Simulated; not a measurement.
Runs of the program on MnRh. It takes space group Pm-3m (No. 221, cubic). The conventional cell has a = 3.044 Å, b = 3.044 Å, c = 3.044 Å, α = 90.00°, β = 90.00°, γ = 90.00°. Rh (site symmetry m-3m) is surrounded by 8 Mn at 2.64 Å. Mn (site symmetry m-3m) has 8 Rh at 2.64 Å as nearest neighbours.

```csv
task,level,cutoff (eV),pressure (GPa),moment (μB),V0 of scaled cells (Å³/atom),B0 (GPa)
equation of state,PBEsol,-,-,-,(a),208
band structure,LDA,277,-16.5,(c),-,-
band structure,PBEsol,277,-10.2,4.08,-,-
equation of state,r2SCAN,-,-,-,13.80,(b)
```

Alike in all rows: potentials or basis all-electron LAPW, scalar-relativistic; spin collinear, ferromagnetic start; cell as given; k mesh 9 × 9 × 9; smearing fermi-dirac 0.05 eV; basis error allowed 0.001 eV/atom.

**Question.** Fill in the values left out.

**Answer.** (a) 13.33; (b) 187; (c) 4.06.

Not every run made on this cell is shown here.

Timing: 4 timed runs behind this (inputs of 2 atoms) took 5.6 s to 3.8 min of wall time each, on 2 threads of AMD EPYC 9R45 (Zen 5) or Intel Xeon Platinum 8375C (Ice Lake). The hosts were shared, so the times are rough. The program was a development build.
